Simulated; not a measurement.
# GeSe2 (I-42d): further runs

The runs below take GeSe2 through band structure, with LDA, PBEsol, r2SCAN.

All numbers are computed with an electronic-structure code; they aren't measurements. Logs are shortened: lines on timing, memory, paths and dates and some standing lists are left out, and cuts for length are marked.

### 1 The structure

The structure is tetragonal, space group I-42d (No. 122). Conventional cell: a = 5.937 Å, b = 5.937 Å, c = 9.571 Å, α = 90.00°, β = 90.00°, γ = 90.00°. Around Se (site symmetry 2) lie 2 Ge at 2.37 Å. Ge (site symmetry -4) has 4 Se at 2.37 Å as nearest neighbours.

The cell comes from a database or a generator and needn't be the stable form of this composition.

### 2 Band structure, LDA

File input.yaml:

```yaml
crystal:
  lattice:
    - [-2.9683150457, 2.9683150457, 4.7856540259]
    - [2.9683150457, -2.9683150457, 4.7856540259]
    - [2.9683150457, 2.9683150457, -4.7856540259]
  atoms:
    - { symbol: Se, position: [0.11295678, 0.125, 0.48795678] }
    - { symbol: Se, position: [0.875, 0.36295678, 0.98795678] }
    - { symbol: Se, position: [0.375, 0.88704322, 0.01204322] }
    - { symbol: Se, position: [0.63704322, 0.625, 0.51204322] }
    - { symbol: Ge, position: [0.0, 0.0, 0.0] }
    - { symbol: Ge, position: [0.75, 0.25, 0.5] }
hamiltonian:
  xc: lda
  pseudopotentials: { kind: paw }
kpoints:
  mp_grid: { grid: [6, 6, 6] }
  band_path:
    path:
      - [[0.0, 0.0, 0.0], [0.0, 0.0, 0.5], [-0.1923567338, 0.1923567338, 0.5], [-0.3461783669, 0.3461783669, 0.3461783669], [0.0, 0.0, 0.0], [0.5, 0.5, -0.5], [0.3461783669, 0.6538216331, -0.3461783669], [0.0, 0.5, 0.0], [0.25, 0.25, 0.25], [0.5, 0.5, -0.1923567338], [0.5, 0.5, -0.5]]
      - [[0.0, 0.0, 0.5], [0.25, 0.25, 0.25]]
    npoints: 14
scf:
  occupations: { method: fermi_dirac, width: 0.05 }
  n_extra_bands: 15
output:
  forces: true
  stress: true
  eigenvalues: true
  fatbands: true
  write_density: true
  write_potential: true
  elf: true
  volumetric_format: npy
```

Potentials or basis: built-in PAW.

Run with:

```
$ dft run input.yaml --threads 2 --pin off --max-ram 5632MiB --backend cpu --events-out ev --progress --plain --runs-dir out
```

What it wrote:

```text
Warning: RAYON_NUM_THREADS=2 ignored (pool sized by the plan → 2); use --threads N
scf.n_extra_bands = 15 over 46 filled bands (N_el = 92.0): the run solves 61 bands
Engine: dft, x86_64-unknown-linux-gnu
Pseudopotentials: kind: paw
Pseudopotential: Se, paw, valence charge 16, recommended cutoff 420 eV (normal), Se.paw
Pseudopotential: Ge, paw, valence charge 14, recommended cutoff 420 eV (normal), Ge.paw
Functional definition: SPW92
  exchange = slater_x
  correlation = pw_c
Crystal: 6 atoms, lattice volume = 168.664 Å³
Basis set: ecut = 420 eV, 3283 PW (Γ)
Bands: 61, of which v1, the nominal top of the filled ones, is band 46 counted from 1 (45 counted from 0)
Symmetry: 8 space group operations
Space group: I-42d (ITA 122), of the structure as read, at distance tolerance 5.5e-5 Å
k-points: 30 of 216 (time reversal used)
Non-local potential: Se, projectors of the file, l = 0: 2, l = 1: 2, l = 2: 3, l = 3: 1
Non-local potential: Ge, projectors of the file, l = 0: 2, l = 1: 2, l = 2: 3, l = 3: 1
PAW form: soft (Blöchl's): semilocal exchange-correlation on the pseudo side does not see the compensation charge
PAW frozen core: Se, regenerated for the run's functional, and the local potential with it (the file was generated under x = pbe(κ = 0.804, μ = 0.2195149727645171), c = pbe(β = 0.06672455060314922))
PAW frozen core: Ge, regenerated for the run's functional, and the local potential with it (the file was generated under x = pbe(κ = 0.804, μ = 0.2195149727645171), c = pbe(β = 0.06672455060314922))
PAW one-centre angular grid: Se, 590 points (default); XC on 64 Gauss nodes
PAW one-centre angular grid: Ge, 590 points (default); XC on 64 Gauss nodes
Initial density: superposition of atomic densities (neutral atoms: chi_scale 0, normalization atom), corrected by the library's trained network
Initial wavefunctions: pseudopotential atomic-orbital guess
Functional: x = slater, c = lda
SCF iter   1: F=—  HF=-29965.566822 eV  |F-HF|=—  |Δ(HF+E_count)|=         —  Δρ=4.81e-3  dr2=3.02e-2  ethr=1.77e-3  ⟨swp⟩=6.0  Hψ=7095  notcnv=0  defer=30
preconditioner: auto → Resta (q_TF=auto, 2.466 Å⁻¹)  ε∞=3.0  [insulator: Δε(μ)=1.492 eV  Ē_g=11.530 eV  σ=0.050 eV  W_gap=1.00  n_scr=50 (ndim 8)  ℏωp=16.2 eV  f_vac=0.147  D(μ)=0.00/eV (n_scr^D=0)  ε∞_Penn≈3.0]
SCF iter   2: F=—  HF=-29965.557661 eV  |F-HF|=—  |Δ(HF+E_count)|=   9.16e-3  Δρ=2.60e-3  dr2=5.48e-3  ethr=3.29e-5  ⟨swp⟩=2.0  Hψ=2344  notcnv=0  defer=184
SCF iter   3: F=—  HF=-29965.557071 eV  |F-HF|=—  |Δ(HF+E_count)|=   5.91e-4  Δρ=6.38e-4  dr2=6.02e-4  ethr=5.95e-6  ⟨swp⟩=2.0  Hψ=1951  notcnv=0  defer=184
SCF iter   4: F=—  HF=-29965.556917 eV  |F-HF|=—  |Δ(HF+E_count)|=   1.54e-4  Δρ=2.12e-4  dr2=8.97e-5  ethr=6.54e-7  ⟨swp⟩=2.2  Hψ=2612  notcnv=0  defer=184
SCF iter   5: F=—  HF=-29965.556964 eV  |F-HF|=—  |Δ(HF+E_count)|=   4.63e-5  Δρ=5.39e-5  dr2=7.11e-6  ethr=9.75e-8  ⟨swp⟩=2.0  Hψ=2376  notcnv=0  defer=184
SCF iter   6: F=—  HF=-29965.556965 eV  |F-HF|=—  |Δ(HF+E_count)|=   1.91e-6  Δρ=1.80e-5  dr2=7.88e-7  ethr=7.73e-9  ⟨swp⟩=2.0  Hψ=2965  notcnv=0  defer=184
SCF iter   7: F=-29965.556966 eV  HF=-29965.556966 eV  |F-HF|=2.00e-9  |Δ(HF+E_count)|=   2.34e-7  Δρ=4.54e-6  dr2=3.17e-8  ethr=1.09e-10  ⟨swp⟩=13.8  Hψ=15083  notcnv=0
SCF 1 converged in 7 iterations: F = -29965.556966 eV  dr2 = 3.17e-8
NSCF: frozen V_eff on 156 k-points
SCF converged after 7 iterations
Free energy (F): -29965.556966 eV
Harris-Foulkes:  -29965.556966 eV  (|F-HF|=2.00e-9)
Internal energy: -29965.556966 eV  (E = F + TS)
E sigma→0 (E₀):  -29965.556966 eV
Entropy (-TS):   -0.000000 eV (-0.000 meV/atom)
Fermi energy:    6.022255 eV
--- Per-component energies (eV) ---
  E_band       = -2075.390810
  E_kinetic    = 696.140464
  E_local      = -16467.611447  (includes V_loc(G=0)·N_el)
  E_nonlocal   = -1510.441056
  E_hartree    = 7755.548896
  E_xc         = -562.091971
  E_vxc        = -520.772634  (∫ρ·V_xc dr)
  E_paw        = -11192.649985  (= ΣΔE_a)
  E_vpaw       = 216.193108  (= ΣTr[D̂ρ^β])
  E_aug_tail   = -0.001817  (compensation charges beyond the density's cutoff)
  E_ewald      = -8697.136150
  E_core_change = 12.686102  (= ΣΔE_core)
  E_smearing   = -0.000000  (= −TS)
  E_closure    = -0.000000  (closes the sum)
  Σ components = -29965.556966   (vs F -29965.556966, Δ=0.00e0)
--- Forces (eV/Å), atoms counted from 1 ---
  atom   1  Se     0.00000000    -0.02626970     0.00000000
  atom   2  Se    -0.02626970    -0.00000000     0.00000000
  atom   3  Se     0.02626970     0.00000000    -0.00000000
  atom   4  Se     0.00000000     0.02626970    -0.00000000
  atom   5  Ge    -0.00000000     0.00000000    -0.00000000
  atom   6  Ge    -0.00000000     0.00000000    -0.00000000
  max |Σ_I F_I| component: 1.18e-16 eV/Å
--- Stress (GPa, compression-positive) ---
       -1.757026       0.000000      -0.000000
       -0.000000      -1.757026       0.000000
       -0.000000       0.000000      -1.855456
  P = ⅓ Tr σ = -1.7898 GPa (-17.898 kbar)
--- Band table (eV; the first three rows and the last of 30) ---
  k-point 0: bands = ["-42.0445", "-42.0443", "-42.0443", "-42.0443", "-42.0442", "-42.0439", "-42.0439", "-42.0438", "-41.9000", "-41.8998", "-41.8998", "-41.8997", "-41.8454", "-41.8453", "-41.8452", "-41.8452", "-41.8164", "-41.8164", "-41.8163", "-41.8163", "-19.5624", "-19.5501", "-19.5497", "-19.5497", "-19.5363", "-19.5363", "-19.5183", "-19.5154", "-19.5133", "-19.5113", "-8.9289", "-7.0097", "-7.0097", "-6.6315", "-3.8397", "-0.7124", "0.7512", "0.7512", "1.5784", "1.9400", "3.4134", "3.4134", "3.4250", "4.8880", "4.8880", "5.2602", "6.8631", "7.5934", "7.7602", "9.6331", "9.6331", "10.1391", "11.7504", "11.9748", "11.9748", "12.9680", "13.6848", "14.0368", "14.3893", "14.3893", "14.7292"]
  k-point 1: bands = ["-42.0445", "-42.0443", "-42.0443", "-42.0442", "-42.0441", "-42.0439", "-42.0439", "-42.0438", "-41.9000", "-41.8998", "-41.8998", "-41.8997", "-41.8454", "-41.8453", "-41.8453", "-41.8452", "-41.8164", "-41.8164", "-41.8163", "-41.8163", "-19.5620", "-19.5528", "-19.5488", "-19.5472", "-19.5372", "-19.5372", "-19.5177", "-19.5151", "-19.5135", "-19.5116", "-8.8104", "-7.1807", "-7.0460", "-6.6935", "-3.6301", "-1.0369", "0.8445", "1.0585", "1.7907", "1.8510", "3.4321", "3.4696", "3.6506", "4.3296", "4.8022", "4.9541", "7.3892", "7.6798", "8.3007", "9.4179", "9.7204", "10.2240", "11.2701", "11.4596", "12.5002", "12.8363", "13.5313", "13.7241", "14.1829", "14.3915", "15.0503"]
  k-point 2: bands = ["-42.0444", "-42.0444", "-42.0443", "-42.0442", "-42.0441", "-42.0440", "-42.0438", "-42.0438", "-41.8999", "-41.8998", "-41.8998", "-41.8997", "-41.8453", "-41.8453", "-41.8453", "-41.8452", "-41.8164", "-41.8164", "-41.8163", "-41.8163", "-19.5606", "-19.5557", "-19.5463", "-19.5446", "-19.5395", "-19.5392", "-19.5164", "-19.5144", "-19.5140", "-19.5123", "-8.4827", "-7.5656", "-7.0927", "-6.8694", "-3.1148", "-1.7043", "1.2077", "1.5032", "1.6470", "2.2249", "2.9964", "3.5462", "4.1296", "4.3504", "4.6501", "4.7908", "7.3832", "7.4925", "8.7661", "9.4382", "9.6579", "10.0672", "10.4151", "11.6768", "12.2744", "12.6879", "13.2522", "13.7637", "14.0705", "14.3803", "14.9231"]
  k-point 29: bands = ["-42.0445", "-42.0445", "-42.0441", "-42.0441", "-42.0440", "-42.0440", "-42.0439", "-42.0439", "-41.8998", "-41.8998", "-41.8998", "-41.8998", "-41.8453", "-41.8453", "-41.8452", "-41.8452", "-41.8164", "-41.8164", "-41.8163", "-41.8163", "-19.5562", "-19.5562", "-19.5512", "-19.5512", "-19.5347", "-19.5347", "-19.5166", "-19.5166", "-19.5127", "-19.5127", "-8.0397", "-8.0397", "-7.0703", "-7.0703", "-2.3221", "-2.3221", "1.5260", "1.5260", "2.9696", "2.9696", "3.1241", "3.1241", "3.2948", "3.2948", "4.8075", "4.8075", "6.7780", "6.7780", "8.0879", "8.0879", "9.7672", "9.7672", "11.8010", "11.8010", "11.9390", "11.9390", "13.6727", "13.6727", "14.9314", "14.9314", "15.9685"]
```

Wall time 79 s (2 threads of Intel Xeon at 2.70GHz, shared host); peak memory 1.1 GiB.

What came out:

| Quantity | Value |
| --- | --- |
| Free energy | -29965.5570 eV |
| Pressure | -1.8 GPa |
| Largest force | 0.026 eV/Å |
| Band gap on the k mesh | 1.52 eV, indirect (least direct gap 1.60 eV) |
| Band gap along the path | 1.50 eV, indirect (least direct gap 1.60 eV) |

Forces in eV/Å, atoms in the order of the input:
```
Se   0.000 -0.026  0.000
Se  -0.026  0.000  0.000
Se   0.026  0.000  0.000
Se   0.000  0.026  0.000
Ge   0.000  0.000  0.000
Ge   0.000  0.000  0.000
```

Stress tensor (GPa, compression positive):
```
-1.76  0.00  0.00
 0.00 -1.76  0.00
 0.00  0.00 -1.86
```

Levels at the corners of the path, in eV from the valence-band top:
```csv
point,band 44,band 45,band 46,band 47,band 48,band 49
Γ,-0.37,-0.37,0.00,1.60,2.33,2.50
X,-0.91,-0.28,-0.28,1.81,1.81,3.67
Y,-1.08,-0.39,-0.39,1.94,1.94,3.76
S,-0.91,-0.78,-0.16,1.76,2.04,2.94
Γ,-0.37,-0.37,0.00,1.60,2.33,2.50
Z,-1.97,-0.45,-0.45,1.52,1.52,2.83
S1,-0.91,-0.78,-0.16,1.76,2.04,2.94
N,-1.01,-0.62,-0.34,2.17,2.36,3.77
P,-0.66,-0.65,-0.65,2.01,2.01,3.55
Y1,-1.08,-0.39,-0.39,1.94,1.94,3.76
Z,-1.97,-0.45,-0.45,1.52,1.52,2.83
X,-0.91,-0.28,-0.28,1.81,1.81,3.67
P,-0.66,-0.65,-0.65,2.01,2.01,3.55
```

Caveat: the PAW data sets come from PBE, with cores solved anew for the run's functional, which leaves a small shift of forces and pressure.

### 3 Band structure, PBEsol

Edit input.yaml of step 2 so:

```diff
@@ -13,3 +13,3 @@
 hamiltonian:
-  xc: lda
+  xc: pbesol
   pseudopotentials: { kind: paw }
@@ -29,3 +29,3 @@
   eigenvalues: true
-  fatbands: true
+  fatbands: false
   write_density: true
```

Potentials or basis: built-in PAW.

Run with:

```
$ dft run input.yaml --threads 2 --pin off --max-ram 5632MiB --backend cpu --events-out ev --progress --plain --runs-dir out
```

It took 54 s on 2 threads of Intel Xeon at 2.70GHz, shared host; peak memory 1.1 GiB.

Results (log left out):

| Quantity | Value |
| --- | --- |
| Free energy | -30205.1374 eV |
| Pressure | -0.3 GPa |
| Largest force | 0.110 eV/Å |
| Band gap on the k mesh | 1.60 eV, indirect (least direct gap 1.73 eV) |
| Band gap along the path | 1.59 eV, indirect (least direct gap 1.73 eV) |

Forces on the atoms (eV/Å):
```
Se   0.000  0.110  0.000
Se   0.110  0.000  0.000
Se  -0.110  0.000  0.000
Se   0.000 -0.110  0.000
Ge   0.000  0.000  0.000
Ge   0.000  0.000  0.000
```

Stress tensor (GPa, compression positive):
```
-0.14  0.00  0.00
 0.00 -0.14  0.00
 0.00  0.00 -0.51
```

Levels at the corners of the path, in eV from the valence-band top:
```csv
point,band 43,band 44,band 45,band 46,band 47,band 48,band 49,band 50
Γ,-1.83,-0.37,-0.37,0.00,1.73,2.42,2.55,4.42
X,-0.90,-0.90,-0.28,-0.28,1.90,1.90,3.73,3.73
Y,-1.07,-1.07,-0.38,-0.38,2.02,2.02,3.81,3.81
S,-1.59,-0.90,-0.78,-0.16,1.83,2.12,3.00,3.87
Γ,-1.83,-0.37,-0.37,0.00,1.73,2.42,2.55,4.42
Z,-1.95,-1.95,-0.45,-0.45,1.60,1.60,2.88,2.88
S1,-1.59,-0.90,-0.78,-0.16,1.83,2.12,3.00,3.87
N,-1.13,-1.00,-0.61,-0.34,2.24,2.44,3.81,4.08
P,-0.66,-0.66,-0.64,-0.64,2.08,2.08,3.61,3.61
Y1,-1.07,-1.07,-0.38,-0.38,2.02,2.02,3.81,3.81
Z,-1.95,-1.95,-0.45,-0.45,1.60,1.60,2.88,2.88
X,-0.90,-0.90,-0.28,-0.28,1.90,1.90,3.73,3.73
P,-0.66,-0.66,-0.64,-0.64,2.08,2.08,3.61,3.61
```

Caveat: the PAW data sets come from PBE, with cores solved anew for the run's functional, which leaves a small shift of forces and pressure.

### 4 Band structure, r2SCAN

Edit input.yaml of step 3 so:

```diff
@@ -13,3 +13,3 @@
 hamiltonian:
-  xc: pbesol
+  xc: r2scan
   pseudopotentials: { kind: paw }
```

Run with:

```
$ dft run input.yaml --threads 2 --pin off --max-ram 5632MiB --backend cpu --events-out ev --progress --plain --runs-dir out
```

It took 97 s on 2 threads of Intel Xeon at 2.70GHz, shared host; peak memory 1.6 GiB.

The run converged. Its results:

- Free energy: -30520.1901 eV
- Pressure: 0.0 GPa
- Largest force: 0.018 eV/Å
- Band gap on the k mesh: 1.98 eV, indirect (least direct gap 2.22 eV)
- Band gap along the path: 1.97 eV, indirect (least direct gap 2.22 eV)

Forces in eV/Å, atoms in the order of the input:
```
Se   0.000 -0.018  0.000
Se  -0.018  0.000  0.000
Se   0.018  0.000  0.000
Se   0.000  0.018  0.000
Ge   0.000  0.000  0.000
Ge   0.000  0.000  0.000
```

Levels at the corners of the path, in eV from the valence-band top:
```csv
point,band 42,band 43,band 44,band 45,band 46,band 47,band 48,band 49,band 50,band 51
Γ,-1.84,-1.83,-0.36,-0.36,0.00,2.22,2.82,2.98,4.87,4.87
X,-2.10,-0.89,-0.89,-0.28,-0.28,2.29,2.29,4.19,4.19,4.94
Y,-2.17,-1.05,-1.05,-0.37,-0.37,2.40,2.40,4.29,4.29,4.78
S,-2.16,-1.57,-0.88,-0.77,-0.15,2.20,2.51,3.49,4.38,4.90
Γ,-1.84,-1.83,-0.36,-0.36,0.00,2.22,2.82,2.98,4.87,4.87
Z,-2.14,-1.91,-1.91,-0.45,-0.45,1.98,1.98,3.38,3.38,5.05
S1,-2.16,-1.57,-0.88,-0.77,-0.15,2.20,2.51,3.49,4.38,4.90
N,-2.36,-1.12,-0.99,-0.60,-0.33,2.64,2.82,4.25,4.53,5.42
P,-2.46,-0.66,-0.66,-0.62,-0.62,2.44,2.44,4.08,4.08,5.42
Y1,-2.17,-1.05,-1.05,-0.37,-0.37,2.40,2.40,4.29,4.29,4.78
Z,-2.14,-1.91,-1.91,-0.45,-0.45,1.98,1.98,3.38,3.38,5.05
X,-2.10,-0.89,-0.89,-0.28,-0.28,2.29,2.29,4.19,4.19,4.94
P,-2.46,-0.66,-0.66,-0.62,-0.62,2.44,2.44,4.08,4.08,5.42
```

Caveat: the PAW data sets come from PBE, with cores solved anew for the run's functional, which leaves a small shift of forces and pressure.

### 5 Summary

```csv
level,cutoff (eV),gap on the mesh (eV),pressure (GPa),largest force (eV/Å)
LDA,420,1.52,-1.8,0.03
PBEsol,420,1.60,-0.3,0.11
r2SCAN,500,1.98,0.0,0.02
```

Alike in all rows: task band structure; potentials or basis built-in PAW; no spin polarisation; cell as given; k mesh 6 × 6 × 6; smearing fermi-dirac 0.05 eV.

On the cell as given the gap runs from 1.50 eV (LDA) to 1.97 eV (r2SCAN). The pressure there spans -1.8 GPa (LDA) to 0.0 GPa (r2SCAN); a positive pressure means that this level wants a larger cell, a negative one a smaller.

Caveats: the PAW data sets come from PBE, with cores solved anew for the run's functional, which leaves a small shift of forces and pressure.

Total energies depend on the potentials used, so only differences within one code and one set of settings carry meaning.
